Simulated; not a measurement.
A plane-wave DFT run (scalar-relativistic PAW potentials unless the input names others): input and command.

```yaml
crystal:
  lattice:
    - [4.6456161669, 0.0, 0.0]
    - [-2.3228080834, 4.0232216167, 0.0]
    - [0.0, 0.0, 26.687977004]
  atoms:
    - { symbol: Ta, position: [0.6666666667, 0.3333333333, 0.3184954783] }
    - { symbol: Ta, position: [0.3333333333, 0.6666666667, 0.3540276743] }
    - { symbol: Ta, position: [0.0, 0.0, 0.3895598702] }
    - { symbol: Ta, position: [0.6666666667, 0.3333333333, 0.4250920662] }
    - { symbol: Ta, position: [0.3313149136, 0.6656841248, 0.4593417639] }
    - { symbol: Ta, position: [-0.0053718319, -0.0021428604, 0.4967429401] }
    - { symbol: Ta, position: [0.6593733672, 0.3282565063, 0.5340416418] }
    - { symbol: Ta, position: [0.3324599556, 0.6758388295, 0.5609261874] }
    - { symbol: Al, position: [0.0352044508, 0.0440367507, 0.5990277937] }
    - { symbol: Cl, position: [-0.1701284381, -0.4852886732, 0.6237503862] }
    - { symbol: Cl, position: [0.1582374724, 0.1946053835, 0.6775528895] }
basis:
  ecutwfc: 420
kpoints:
  mp_grid: { grid: [6, 6, 1] }
hamiltonian:
  xc: pbe
  dispersion: d3bj
scf:
  occupations: { method: tetrahedron_uncorrected }
  n_extra_bands: 32
  algorithm: density_mixing
output:
  forces: true
  eigenvalues: true
efield:
  axis: 3
  dipole_correction: true
  ramp_width: 0.04
```

```bash
dft run input.yaml --threads 4 --pin off --max-ram 10240MiB --backend cpu --events-out ev --progress --plain --runs-dir out
```

Abridged log:
```
Basis set: ecut = 420 eV, 9731 PW (Γ), exchange–correlation on 64×64×360 points (8 copies of the dense FFT grid, shifted against one another)
Bands: 93, of which v1, the nominal top of the filled ones, is band 61 counted from 1 (60 counted from 0)
Symmetry: 1 space group operations
k-points: 20 of 36 (time reversal used)
SCF iter   1: F=—  HF=-82157.402744 eV  |F-HF|=—  |Δ(HF+E_count)|=         —  Δρ=1.22e-2  dr2=2.41e1  ethr=1.77e-3  p=-0.330 e·Å  D=-1.20e-1 V/Å  ΔV_dip=3.19 eV  dr2_dipole=1.04e1  V_vac-E_F(+/−)=6.82/3.63 eV  ⟨swp⟩=8.6  Hψ=8096  notcnv=0  defer=425
efield: sawtooth ramp at fractional position 0.9780 (placed from the atoms, in the widest stretch of the axis that holds none; the zero of the levels goes with the place), width 0.0400; the density the first Hamiltonian is built on has a dipole p = -0.330 e·Å; the dipole correction subtracts the counter field D = -1.20e-1 V/Å, which shifts the + side's vacuum level by +3.19 eV against the − side's; the planar-averaged density in the ramp window peaks in size at 1.6e-5 e/Å³
SCF iter   2: F=—  HF=-82157.158528 eV  |F-HF|=—  |Δ(HF+E_count)|=   2.44e-1  Δρ=9.04e-3  dr2=5.08e0  ethr=1.77e-3  p=-0.329 e·Å  D=-1.19e-1 V/Å  ΔV_dip=3.19 eV  dr2_dipole=5.71e-1  V_vac-E_F(+/−)=6.71/3.52 eV  ⟨swp⟩=1.6  Hψ=2167  notcnv=0  defer=488  κ⁻¹=1.0e0(r=1)
SCF iter   3: F=—  HF=-82163.422542 eV  |F-HF|=—  |Δ(HF+E_count)|=    6.26e0  Δρ=4.44e-2  dr2=1.66e2  ethr=1.77e-3  p=-0.023 e·Å  D=-8.24e-3 V/Å  ΔV_dip=0.22 eV  dr2_dipole=2.40e-1  V_vac-E_F(+/−)=2.41/2.19 eV  ⟨swp⟩=4.5  Hψ=5205  notcnv=0  defer=486  κ⁻¹=2.8e-1(r=2)
SCF iter   4: F=—  HF=-82157.311641 eV  |F-HF|=—  |Δ(HF+E_count)|=    6.11e0  Δρ=1.03e-2  dr2=5.68e0  ethr=1.77e-3  p=-0.080 e·Å  D=-2.91e-2 V/Å  ΔV_dip=0.78 eV  dr2_dipole=2.01e0  V_vac-E_F(+/−)=4.64/3.86 eV  ⟨swp⟩=3.6  Hψ=2833  notcnv=0  defer=523  κ⁻¹=6.3e-3(r=3)
SCF iter   5: F=—  HF=-82156.963788 eV  |F-HF|=—  |Δ(HF+E_count)|=   3.48e-1  Δρ=2.71e-3  dr2=1.98e-1  ethr=1.77e-3  p=-0.231 e·Å  D=-8.38e-2 V/Å  ΔV_dip=2.24 eV  dr2_dipole=7.95e-3  V_vac-E_F(+/−)=5.74/3.50 eV  ⟨swp⟩=2.6  Hψ=2323  notcnv=0  defer=498  κ⁻¹=2.8e-4(r=4)
SCF iter   6: F=—  HF=-82156.945474 eV  |F-HF|=—  |Δ(HF+E_count)|=   1.83e-2  Δρ=1.55e-3  dr2=3.77e-2  ethr=1.64e-4  p=-0.230 e·Å  D=-8.36e-2 V/Å  ΔV_dip=2.23 eV  dr2_dipole=6.62e-4  V_vac-E_F(+/−)=5.73/3.50 eV  ⟨swp⟩=2.1  Hψ=2162  notcnv=0  defer=510  κ⁻¹=2.8e-5(r=5)
SCF iter   7: F=—  HF=-82156.943095 eV  |F-HF|=—  |Δ(HF+E_count)|=   2.38e-3  Δρ=1.05e-3  dr2=2.40e-2  ethr=3.12e-5  p=-0.243 e·Å  D=-8.82e-2 V/Å  ΔV_dip=2.35 eV  dr2_dipole=8.03e-4  V_vac-E_F(+/−)=5.76/3.41 eV  ⟨swp⟩=2.6  Hψ=2055  notcnv=0  defer=510  κ⁻¹=1.2e-5(r=6)
SCF iter   8: F=—  HF=-82156.942672 eV  |F-HF|=—  |Δ(HF+E_count)|=   4.23e-4  Δρ=8.02e-4  dr2=8.46e-3  ethr=1.98e-5  p=-0.243 e·Å  D=-8.83e-2 V/Å  ΔV_dip=2.36 eV  dr2_dipole=2.13e-4  V_vac-E_F(+/−)=5.73/3.38 eV  ⟨swp⟩=2.5  Hψ=2037  notcnv=0  defer=510  κ⁻¹=7.2e-6(r=7)
   ...
SCF iter  10: F=—  HF=-82156.942029 eV  |F-HF|=—  |Δ(HF+E_count)|=   2.66e-5  Δρ=1.43e-4  dr2=4.00e-4  ethr=7.32e-7  p=-0.248 e·Å  D=-8.98e-2 V/Å  ΔV_dip=2.40 eV  dr2_dipole=7.75e-5  V_vac-E_F(+/−)=5.73/3.33 eV  ⟨swp⟩=3.0  Hψ=2510  notcnv=0  defer=510  κ⁻¹=7.9e-7(r=8)
SCF iter  11: F=—  HF=-82156.942007 eV  |F-HF|=—  |Δ(HF+E_count)|=   2.15e-5  Δρ=7.60e-5  dr2=8.92e-5  ethr=3.31e-7  p=-0.247 e·Å  D=-8.97e-2 V/Å  ΔV_dip=2.39 eV  dr2_dipole=1.28e-5  V_vac-E_F(+/−)=5.73/3.33 eV  ⟨swp⟩=2.0  Hψ=2009  notcnv=0  defer=510  κ⁻¹=2.8e-7(r=8)
SCF iter  12: F=—  HF=-82156.942264 eV  |F-HF|=—  |Δ(HF+E_count)|=   2.57e-4  Δρ=4.89e-5  dr2=3.19e-4  ethr=7.37e-8  p=-0.247 e·Å  D=-8.97e-2 V/Å  ΔV_dip=2.39 eV  dr2_dipole=1.21e-4  V_vac-E_F(+/−)=5.73/3.33 eV  ⟨swp⟩=2.1  Hψ=2496  notcnv=0  defer=510  κ⁻¹=6.9e-6(r=8)
SCF iter  13: F=—  HF=-82156.942274 eV  |F-HF|=—  |Δ(HF+E_count)|=   9.81e-6  Δρ=6.97e-5  dr2=6.12e-4  ethr=7.37e-8  p=-0.248 e·Å  D=-8.98e-2 V/Å  ΔV_dip=2.40 eV  dr2_dipole=1.82e-4  V_vac-E_F(+/−)=5.73/3.33 eV  ⟨swp⟩=2.5  Hψ=1876  notcnv=0  defer=510  κ⁻¹=8.8e-5(r=8)
SCF iter  14: F=—  HF=-82156.942260 eV  |F-HF|=—  |Δ(HF+E_count)|=   1.37e-5  Δρ=1.28e-5  dr2=6.84e-6  ethr=7.37e-8  p=-0.247 e·Å  D=-8.98e-2 V/Å  ΔV_dip=2.40 eV  dr2_dipole=3.89e-7  V_vac-E_F(+/−)=5.73/3.33 eV  ⟨swp⟩=2.2  Hψ=1876  notcnv=0  defer=510  κ⁻¹=4.5e-5(r=8)
SCF iter  15: F=—  HF=-82156.942260 eV  |F-HF|=—  |Δ(HF+E_count)|=   3.83e-7  Δρ=7.28e-6  dr2=1.83e-6  ethr=5.65e-9  p=-0.247 e·Å  D=-8.98e-2 V/Å  ΔV_dip=2.40 eV  dr2_dipole=7.16e-8  V_vac-E_F(+/−)=5.73/3.33 eV  ⟨swp⟩=2.9  Hψ=2237  notcnv=0  defer=510  κ⁻¹=2.1e-5(r=8)
SCF iter  16: F=—  HF=-82156.942260 eV  |F-HF|=—  |Δ(HF+E_count)|=   9.07e-9  Δρ=4.00e-6  dr2=4.01e-7  ethr=1.51e-9  p=-0.247 e·Å  D=-8.98e-2 V/Å  ΔV_dip=2.40 eV  dr2_dipole=1.05e-7  V_vac-E_F(+/−)=5.73/3.33 eV  ⟨swp⟩=2.0  Hψ=1988  notcnv=0  defer=510  κ⁻¹=3.3e-5(r=8)
SCF iter  17: F=-82156.942260 eV  HF=-82156.942260 eV  |F-HF|=5.72e-8  |Δ(HF+E_count)|=   7.89e-9  Δρ=2.42e-6  dr2=8.20e-8  ethr=8.26e-11  p=-0.247 e·Å  D=-8.98e-2 V/Å  ΔV_dip=2.40 eV  dr2_dipole=2.68e-9  V_vac-E_F(+/−)=5.73/3.33 eV  ⟨swp⟩=12.9  Hψ=11174  notcnv=0
SCF 1 converged in 17 iterations: F = -82156.942260 eV  dr2 = 8.20e-8
SCF converged after 17 iterations
Stability not checked: this state was not tested for a lower state beside it, because the mixer in use, unlike msr1, does not test its closes by its own steps (another_mixer; see scf.mixing.algorithm and scf.lower_state_search)
Free energy (F): -82156.942260 eV
Harris-Foulkes:  -82156.942260 eV  (|F-HF|=5.72e-8)
Internal energy: -82156.942259 eV  (E = F + TS)
E sigma→0 (E₀):  -82156.942260 eV
Entropy (-TS):   -0.000001 eV ( 0.000 meV/atom)
Fermi energy:    3.526191 eV
Dipole field:    D = -0.089719 V/Å  (p = -0.247318 e·Å, saw-weighted, corrected)
Work function:   Φ+ = 5.7263 eV   Φ− = 3.3319 eV
Levels:          The Fermi level and band energies are counted from a zero that moves with the ramp; work functions are not
  E_disp       = -4.671569  (pairwise vdW)
--- Forces (eV/Å), atoms counted from 1 ---
  atom   1  Ta    -0.00736257     0.01531591     2.06812768
  atom   2  Ta     0.01961784     0.05488153    -0.00883285
  atom   3  Ta     0.00502740    -0.00666333    -1.37588684
  atom   4  Ta    -0.01326273    -0.08460968    -0.71112705
  atom   5  Ta    -0.01603872     0.02755947    -0.01662742
  atom   6  Ta     0.00331434    -0.00752957     0.04640224
  atom   7  Ta     0.00315989    -0.03259546    -0.01261212
  atom   8  Ta     0.00607686     0.02599954     0.03008989
  atom   9  Al     0.00316733    -0.01138812    -0.01087763
  atom  10  Cl    -0.00231925     0.02737890    -0.01406383
  atom  11  Cl    -0.00138530    -0.00834590     0.00524579
```

Apart from outputs and the relaxation, which only the reference makes, the input differs from a reference run on usual settings in scf.n_extra_bands: not typed → 32; scf.occupations.width: 0.1 → not typed; scf.occupations.method: "gaussian" → "tetrahedron_uncorrected"; scf.algorithm: not typed → "density_mixing". The reference, at the same geometry, ended its own course with largest force 1.948 eV/Å (on an atom or along a direction that it held fixed), no gap on the mesh. This run converged in 17 SCF iterations with an energy at zero smearing 2.95 meV/atom above the reference's, largest force 2.068 eV/Å, no gap on the mesh.

It took 31 s on 4 threads of AMD EPYC 7R43 64-Core Processor (Zen 3), with other jobs on the host, peak memory 1.6 GiB.